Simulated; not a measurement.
**Spin–orbit splittings in LaAg**

```
La Ag
1.0
     3.80799    0.00000    0.00000
     0.00000    3.80799    0.00000
     0.00000    0.00000    3.81828
La Ag
1 1
Direct
  0.50000 0.50000 0.50000
  0.00000 0.00000 0.00000
```

Atoms are numbered in the order listed.

Structure from Materials Project entry mp-1948 (possibly hypothetical), not relaxed further.

Methods: DFT, PBEsol, all-electron LAPW, scalar-relativistic; DFT, PBEsol, all-electron LAPW, Dirac equation with spin-orbit coupling.

Settings: a Γ-centred 10×10×10 k mesh, Fermi–Dirac smearing of 0.05 eV, basis error target 1 meV/atom, no spin polarisation.

Levels between -4 and 1 eV, each run counted from its own valence-band top where it has a gap, else its Fermi level. Scalar levels are listed once for both spins; with the coupling every spinor state is counted. Levels near the edges of the range can cross them.

Task: At M (0.500, 0.500, 0.000) the scalar-relativistic levels are -2.56, 0.84 (×2), 0.86. What are they with spin–orbit coupling?

Result: -2.55 (×2), 0.80 (×2), 0.86 (×2), 0.89 (×2).

Task: At R (0.000, 0.500, 0.500) the scalar-relativistic levels are -2.57, 0.83 (×2), 0.84. What are they with spin–orbit coupling?

Result: -2.56 (×2), 0.79 (×2), 0.84 (×2), 0.89 (×2).

Run times: of two timed runs behind this (inputs of 2 atoms), the shorter took 39 s of wall time and the longer 6.5 min, on one thread (processor not recorded). The program was a development build.
